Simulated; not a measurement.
This script makes relaxations under a series of pressures of ZnGeAs₂, space group R3m with the program, Python API.

`zngeas2.cif`
```cif
data_ZnGeAs2
_cell_length_a 6.997538
_cell_length_b 6.997538
_cell_length_c 6.997538
_cell_angle_alpha 33.81437
_cell_angle_beta 33.81437
_cell_angle_gamma 33.81437
_symmetry_space_group_name_H-M 'P 1'
_symmetry_Int_Tables_number 1
loop_
_symmetry_equiv_pos_as_xyz
'x, y, z'
loop_
_atom_site_label
_atom_site_type_symbol
_atom_site_fract_x
_atom_site_fract_y
_atom_site_fract_z
Zn1 Zn    0.508062    0.508062    0.508062
Ge2 Ge    0.992882    0.992882    0.992882
As3 As    0.870696    0.870696    0.870696
As4 As    0.378360    0.378360    0.378360
```

The script, `compress_zngeas2.py`:
```python
import warnings

import dft
from ase.io import read
import numpy as np
import pandas as pd

def edges_and_angles(cell):
    cell = np.asarray(cell)
    a, b, c = np.linalg.norm(cell, axis=1)
    cosines = cell[1] @ cell[2] / (b * c), cell[0] @ cell[2] / (a * c), cell[0] @ cell[1] / (a * b)
    return (a, b, c, *np.degrees(np.arccos(cosines)))

warnings.simplefilter("ignore", dft.DeckWarning)

atoms = read("zngeas2.cif")
cell = dft.Crystal.from_ase(atoms)

base = (
    cell.calculation()
    .functional("lda")
    .basis(420)
    .kpoints(6, center="gamma")
    .occupations("fermi_dirac", width=0.05)
)

rows = []
for pressure in [0, 2, 4, 6, 8]:
    done = base.relax(cell=True, pressure=pressure).run()
    cell = done.lattice.cell_ang
    n_atoms = len(done.lattice.sites)
    volume = abs(np.linalg.det(cell)) / n_atoms
    enthalpy = done.report["free_energy_ev"] / n_atoms + pressure * volume / 160.21766
    rows.append((pressure, volume, enthalpy, *edges_and_angles(cell)))
    print(f"{pressure} GPa done: {volume:.4f} A^3/atom")

table = pd.DataFrame(rows, columns=["P_GPa", "V_A3_atom", "H_eV_atom", "a", "b", "c", "alpha", "beta", "gamma"])
print(table.round(4).to_string(index=False))
p, v = np.array([row[0] for row in rows], float), np.array([row[1] for row in rows])
print("mean bulk modulus between rows (GPa):", np.round(-np.diff(p) / np.diff(np.log(v)), 1))
```

Its results, one of them left out:

| P (GPa) | relaxed V (Å³/atom) |
| --- | --- |
| 0 | 21.881 |
| 2 | 21.307 |
| 4 | 20.812 |
| 6 | 20.357 |
| 8 | ? |

What volume does the cell relax to at 8 GPa?

Murnaghan's form V = V0 (1 + B' P / B0)^(-1/B') through the 4 rows shown gives V0 = 21.880 Å³, B0 = 72.0 GPa and B' = 3.92, and so 19.953 Å³ an atom at 8 GPa. The run gave 19.962 Å³, 0.04 % away.

What to keep in mind:
- At a fixed pressure a relaxation lowers the enthalpy F + PV, while F alone can rise.
- For a metal this k-point mesh is coarse: on a finer one energies can move by several to tens of meV an atom and pressures by half a GPa or more, differences at one mesh by less.
- The structure comes from a database of computed cells and needn't be a stable or known phase.
- Symmetry holds the cell in this phase, whether or not it is the stable one at each pressure.
- Timing: 3.5 min on 1 thread of Arm Neoverse V2, with other jobs on the host, peak memory 0.55 GiB.
